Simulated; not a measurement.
# Rb3Mg (Imm2): reference runs

How does Rb3Mg come out in PBE? The cell is run as given and disturbed.

All numbers are computed with an electronic-structure code; they aren't measurements. Logs are shortened: lines on timing, memory, paths and dates and some standing lists are left out, and cuts for length are marked.

**1. The crystal as given**

It takes space group Imm2 (No. 44, orthorhombic). Conventional cell: a = 5.035 Å, b = 14.565 Å, c = 7.422 Å, α = 90.00°, β = 90.00°, γ = 90.00°. Around Rb (site symmetry m) lie 2 Mg at 4.00 Å. Around Rb (site symmetry mm2) lie 2 Mg at 4.18 Å. Around Mg (site symmetry mm2) lie 6 Rb at 4.00 to 4.18 Å.

The cell comes from a database or a generator and needn't be the stable form of this composition.

**2. Single point, PBE**

Contents of input.yaml:

```yaml
crystal:
  lattice:
    - [-2.517592, 7.282531, 3.711235]
    - [2.517592, -7.282531, 3.711235]
    - [2.517592, 7.282531, -3.711235]
  atoms:
    - { symbol: Rb, position: [0.657782, 0.949149, 0.708633] }
    - { symbol: Rb, position: [0.909617, 0.409617, 0.5] }
    - { symbol: Rb, position: [0.240516, 0.949149, 0.291367] }
    - { symbol: Mg, position: [0.358756, 0.358756, 0.0] }
hamiltonian:
  xc: pbe
  pseudopotentials: { kind: paw }
kpoints:
  mp_grid: { grid: [7, 7, 7] }
scf:
  occupations: { method: fermi_dirac, width: 0.05 }
output:
  forces: true
  stress: true
  eigenvalues: true
  write_density: true
  write_potential: true
  elf: true
  volumetric_format: npy
```

Potentials or basis: built-in PAW.

Command:

```console
> dft run input.yaml --threads 2 --pin off --max-ram 5120MiB --backend cpu --events-out ev --progress --plain --runs-dir out
```

Log:

```text
Warning: RAYON_NUM_THREADS=2 ignored (pool sized by the plan → 2); use --threads N
Engine: dft, x86_64-unknown-linux-gnu
Pseudopotentials: kind: paw
Pseudopotential: Rb, paw, valence charge 9, recommended cutoff 420 eV (normal), Rb.paw
Pseudopotential: Mg, paw, valence charge 10, recommended cutoff 420 eV (normal), Mg.paw
Functional definition: PBE
  parameter kappa = 0.804
  parameter beta = 0.06672455060314922
  exchange = pbe_x(kappa = kappa, mu = beta*pi^2/3)
  correlation = pbe_c(beta = beta)
Crystal: 4 atoms, lattice volume = 272.174 Å³
Basis set: ecut = 420 eV, 5337 PW (Γ), exchange–correlation on 120×120×120 points (8 copies of the dense FFT grid, shifted against one another)
Bands: 23, of which v1, the nominal top of the filled ones, is band 19 counted from 1 (18 counted from 0)
Symmetry: 4 space group operations
Space group: Imm2 (ITA 44), of the structure as read, at distance tolerance 6.5e-5 Å
k-points: 64 of 343 (time reversal used)
Non-local potential: Rb, projectors of the file, l = 0: 3, l = 1: 2, l = 2: 2
Non-local potential: Mg, projectors of the file, l = 0: 3, l = 1: 2, l = 2: 1
PAW form: soft (Blöchl's): semilocal exchange-correlation on the pseudo side does not see the compensation charge
PAW one-centre angular grid: Rb, 110 points (default); XC on 64 Gauss nodes
PAW one-centre angular grid: Mg, 110 points (default); XC on 64 Gauss nodes
Initial density: superposition of atomic densities (neutral atoms: chi_scale 0, normalization atom), corrected by the library's trained network
Initial wavefunctions: pseudopotential atomic-orbital guess
Functional: x = pbe(κ = 0.804, μ = 0.2195149727645171), c = pbe(β = 0.06672455060314922)
SCF iter   1: F=—  HF=-11725.207045 eV  |F-HF|=—  |Δ(HF+E_count)|=         —  Δρ=7.59e-4  dr2=5.31e-3  ethr=1.77e-3  ⟨swp⟩=7.4  Hψ=7232  notcnv=0
preconditioner: auto → Kerker (q_TF=auto, 1.956 Å⁻¹)  [metal: Δε(μ)=0.005 eV  Ē_g=2.411 eV  σ=0.050 eV  W_gap=0.03  n_scr=38 (ndim 8)  ℏωp=5.0 eV  f_vac=0.000  D(μ)=2.49/eV (n_scr^D=6)]
SCF iter   2: F=—  HF=-11725.207545 eV  |F-HF|=—  |Δ(HF+E_count)|=   5.00e-4  Δρ=5.91e-4  dr2=4.06e-3  ethr=1.44e-5  ⟨swp⟩=2.0  Hψ=2917  notcnv=0
SCF iter   3: F=—  HF=-11725.207608 eV  |F-HF|=—  |Δ(HF+E_count)|=   6.28e-5  Δρ=2.95e-4  dr2=1.25e-3  ethr=1.10e-5  ⟨swp⟩=1.7  Hψ=1523  notcnv=0
SCF iter   4: F=—  HF=-11725.207492 eV  |F-HF|=—  |Δ(HF+E_count)|=   1.16e-4  Δρ=1.61e-4  dr2=1.48e-4  ethr=3.37e-6  ⟨swp⟩=2.0  Hψ=1706  notcnv=0
SCF iter   5: F=—  HF=-11725.207499 eV  |F-HF|=—  |Δ(HF+E_count)|=   7.42e-6  Δρ=1.09e-4  dr2=6.46e-5  ethr=4.01e-7  ⟨swp⟩=2.1  Hψ=2289  notcnv=0
SCF iter   6: F=—  HF=-11725.207447 eV  |F-HF|=—  |Δ(HF+E_count)|=   5.26e-5  Δρ=3.93e-5  dr2=1.38e-5  ethr=1.75e-7  ⟨swp⟩=2.0  Hψ=1665  notcnv=0
SCF iter   7: F=—  HF=-11725.207444 eV  |F-HF|=—  |Δ(HF+E_count)|=   2.76e-6  Δρ=1.71e-5  dr2=2.23e-6  ethr=3.73e-8  ⟨swp⟩=2.0  Hψ=1639  notcnv=0
SCF iter   8: F=—  HF=-11725.207444 eV  |F-HF|=—  |Δ(HF+E_count)|=   3.08e-7  Δρ=9.42e-6  dr2=7.30e-7  ethr=6.02e-9  ⟨swp⟩=1.1  Hψ=1481  notcnv=0
SCF iter   9: F=—  HF=-11725.207443 eV  |F-HF|=—  |Δ(HF+E_count)|=   1.42e-7  Δρ=3.96e-6  dr2=1.16e-7  ethr=1.97e-9  ⟨swp⟩=2.0  Hψ=1583  notcnv=0
SCF iter  10: F=-11725.207443 eV  HF=-11725.207443 eV  |F-HF|=6.91e-11  |Δ(HF+E_count)|=   2.86e-8  Δρ=4.35e-7  dr2=1.46e-9  ethr=2.70e-10  ⟨swp⟩=9.7  Hψ=10420  notcnv=0
SCF 1 converged in 10 iterations: F = -11725.207443 eV  dr2 = 1.46e-9
SCF converged after 10 iterations
Free energy (F): -11725.207443 eV
Harris-Foulkes:  -11725.207443 eV  (|F-HF|=6.91e-11)
Internal energy: -11725.187150 eV  (E = F + TS)
E sigma→0 (E₀):  -11725.197297 eV
Entropy (-TS):   -0.020294 eV (-5.073 meV/atom)
Fermi energy:    2.514593 eV
--- Per-component energies (eV) ---
  E_band       = -730.455463
  E_kinetic    = 646.206072
  E_local      = -3997.034457  (includes V_loc(G=0)·N_el)
  E_nonlocal   = 617.543678
  E_hartree    = 1292.471340
  E_xc         = -415.274267
  E_vxc        = -440.945662  (∫ρ·V_xc dr)
  E_paw        = -8147.530673  (= ΣΔE_a)
  E_vpaw       = -141.167780  (= ΣTr[D̂ρ^β])
  E_aug_tail   = -0.000005  (compensation charges beyond the density's cutoff)
  E_ewald      = -1721.568838
  E_smearing   = -0.020294  (= −TS)
  E_closure    = -0.000000  (closes the sum)
  Σ components = -11725.207443   (vs F -11725.207443, Δ=0.00e0)
--- Forces (eV/Å), atoms counted from 1 ---
  atom   1  Rb     0.00000000     0.00887233    -0.01554010
  atom   2  Rb     0.00000000     0.00000000     0.00597903
  atom   3  Rb     0.00000000    -0.00887233    -0.01554010
  atom   4  Mg     0.00000000     0.00000000     0.02510241
  max |Σ_I F_I| component: 1.25e-6 eV/Å
--- Stress (GPa, compression-positive) ---
       -0.004526       0.000000       0.000000
        0.000000       0.049623       0.000000
        0.000000       0.000000       0.023822
  P = ⅓ Tr σ = 0.0230 GPa (0.230 kbar)
--- Band table (eV; the first three rows and the last of 64) ---
  k-point 0: bands = ["-74.2751", "-41.0367", "-41.0353", "-41.0347", "-26.1791", "-26.1705", "-26.1356", "-10.3780", "-10.3091", "-10.2783", "-10.2694", "-10.2358", "-10.2201", "-10.2072", "-10.1932", "-10.1883", "-0.5748", "2.0998", "2.7458", "2.9531", "3.5993", "3.6753", "3.9887"]
  k-point 1: bands = ["-74.2751", "-41.0367", "-41.0353", "-41.0347", "-26.1784", "-26.1706", "-26.1354", "-10.3708", "-10.3037", "-10.2797", "-10.2794", "-10.2411", "-10.2300", "-10.2084", "-10.2015", "-10.1893", "-0.4364", "2.1010", "2.9008", "3.0016", "3.5667", "3.9321", "3.9626"]
  k-point 2: bands = ["-74.2751", "-41.0367", "-41.0353", "-41.0347", "-26.1766", "-26.1712", "-26.1349", "-10.3513", "-10.2999", "-10.2918", "-10.2866", "-10.2645", "-10.2423", "-10.2204", "-10.2110", "-10.1910", "-0.0566", "2.1482", "2.9413", "3.0730", "3.2665", "3.7485", "4.1452"]
  k-point 63: bands = ["-74.2751", "-41.0367", "-41.0353", "-41.0347", "-26.1781", "-26.1707", "-26.1356", "-10.3739", "-10.2851", "-10.2709", "-10.2631", "-10.2609", "-10.2282", "-10.2246", "-10.2011", "-10.1975", "-0.1424", "1.2095", "2.6968", "3.0040", "3.7422", "4.1757", "4.7628"]
```

It took 43 s on 2 threads of Intel Xeon at 2.50GHz (Skylake/Cascade Lake), shared host; peak memory 0.72 GiB.

What came out:

```
Free energy            : -11725.2074 eV
Pressure               : 0.0 GPa
Largest force          : 0.025 eV/Å
Band gap on the k mesh : none (metal or under the smearing width)
```

Forces on the atoms (eV/Å):
```
Rb   0.000  0.009 -0.016
Rb   0.000  0.000  0.006
Rb   0.000 -0.009 -0.016
Mg   0.000  0.000  0.025
```

**3. Single point, PBE (atoms moved at random, drawn with an rms of 0.05 Å)**

Contents of input.yaml:

```yaml
crystal:
  lattice:
    - [-2.517592, 7.282531, 3.711235]
    - [2.517592, -7.282531, 3.711235]
    - [2.517592, 7.282531, -3.711235]
  atoms:
    - { symbol: Rb, position: [0.662636, 0.965314, 0.71221] }
    - { symbol: Rb, position: [0.911421, 0.404898, 0.498431] }
    - { symbol: Rb, position: [0.238256, 0.946106, 0.293075] }
    - { symbol: Mg, position: [0.368716, 0.368996, 0.004252] }
hamiltonian:
  xc: pbe
  pseudopotentials: { kind: paw }
kpoints:
  mp_grid: { grid: [7, 7, 7] }
scf:
  occupations: { method: fermi_dirac, width: 0.05 }
output:
  forces: true
  stress: true
  eigenvalues: true
```

Potentials or basis: built-in PAW.

Command:

```console
> dft run input.yaml --threads 2 --pin off --max-ram 5120MiB --backend cpu --events-out ev --progress --plain --runs-dir out
```

Wall time 81 s (2 threads of Intel Xeon at 2.50GHz (Skylake/Cascade Lake), shared host); peak memory 1.1 GiB.

It converged, with:

```
Free energy            : -11725.2018 eV
Pressure               : 0.0 GPa
Largest force          : 0.096 eV/Å
Band gap on the k mesh : none (metal or under the smearing width)
```

Forces in eV/Å, atoms in the order of the input:
```
Rb  -0.015  0.067 -0.067
Rb   0.005 -0.037  0.035
Rb   0.008 -0.002  0.027
Mg   0.001 -0.028  0.005
```

Stress tensor (GPa, compression positive):
```
 0.00 -0.01 -0.01
-0.01  0.12  0.00
-0.01  0.00  0.01
```

Levels at points of the mesh, in eV from the Fermi level:
| k point | band 15 | band 16 | band 17 | band 18 | band 19 | band 20 | band 21 | band 22 | band 23 |
| --- | --- | --- | --- | --- | --- | --- | --- | --- | --- |
| (0.00, 0.00, 0.00) | -12.71 | -12.70 | -3.09 | -0.41 | 0.22 | 0.43 | 1.09 | 1.18 | 1.48 |
